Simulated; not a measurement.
Li₆PS₅I: Electric field gradients

The cell is a computed structure from the Materials Project (it need not be an observed phase), atoms as given.

```cif
data_Li6PS5I
_symmetry_space_group_name_H-M 'F-43m'
_symmetry_Int_Tables_number 216
_cell_length_a 10.3530
_cell_length_b 10.3530
_cell_length_c 10.3530
_cell_angle_alpha 90.000
_cell_angle_beta 90.000
_cell_angle_gamma 90.000
loop_
_atom_site_label
_atom_site_type_symbol
_atom_site_symmetry_multiplicity
_atom_site_Wyckoff_symbol
_atom_site_fract_x
_atom_site_fract_y
_atom_site_fract_z
Li Li 24 g 0.7500 0.2500 0.9767
P P 4 b 0.5000 0.5000 0.5000
S8 S 16 e 0.6148 0.6148 0.6148
S12 S 4 c 0.7500 0.2500 0.7500
I I 4 a 0.0000 0.0000 0.0000
```

One atom of each set is listed; the run and its k-mesh use a cell of 13 atoms with edges of 7.32, 7.32, 7.32 Å.

The numbers come from a DFT calculation (PBE, plane waves and PAW, with spin–orbit coupling, 420 eV cutoff, Γ-centred 5×5×5 k-points, Fermi–Dirac smearing 0.02 eV).

V_zz is the principal component of the electric field gradient with the largest magnitude, η = (V_xx − V_yy)/V_zz and C_Q = eQV_zz/h. ν_Q = 3|C_Q|/[2I(2I − 1)].

Li-6: I = 1, Q = -0.8080 mb; ³³S: I = 3/2, Q = -69.40 mb; I-127: I = 5/2, Q = -688.2 mb. Q values from Pyykkö, Mol. Phys. 116, 1328 (2018).

Question: Which values are expected at the nuclei?

Answer: 

```
site  atoms                    first shell  C_Q (MHz)     η  ν_Q (MHz)
  Li      6             3 S at 2.35–2.44 Å     -0.004  0.42      0.006
  S8      4  1 P at 2.06 Å, 3 Li at 2.44 Å      -33.9  0.00       17.0
 S12      1                 6 Li at 2.35 Å          0     –          0
   I      1                12 Li at 3.67 Å          0     –          0
```

An axis of threefold or higher order runs through S8, so V_zz lies along it and η is zero. S12 and I sit on a cubic site, where every gradient vanishes. At Li V_zz stands upright on the plane through its three neighbours (within 1°).

P has no stable isotope with a ground-state quadrupole moment in the table, so these sites are left out.

With these PAW files V_zz is typically within 2 to 3 % of all-electron values, but misses above 10 % occur on Li.

Hardware: 1 thread of Arm Neoverse V2 (aarch64; 8 cores open to the job, memory cap 2.5 GiB, no GPU), a shared host with a load of 0.2 a core. Wall time 2.2 min, CPU time 2.2 min, peak memory 1.2 GiB.
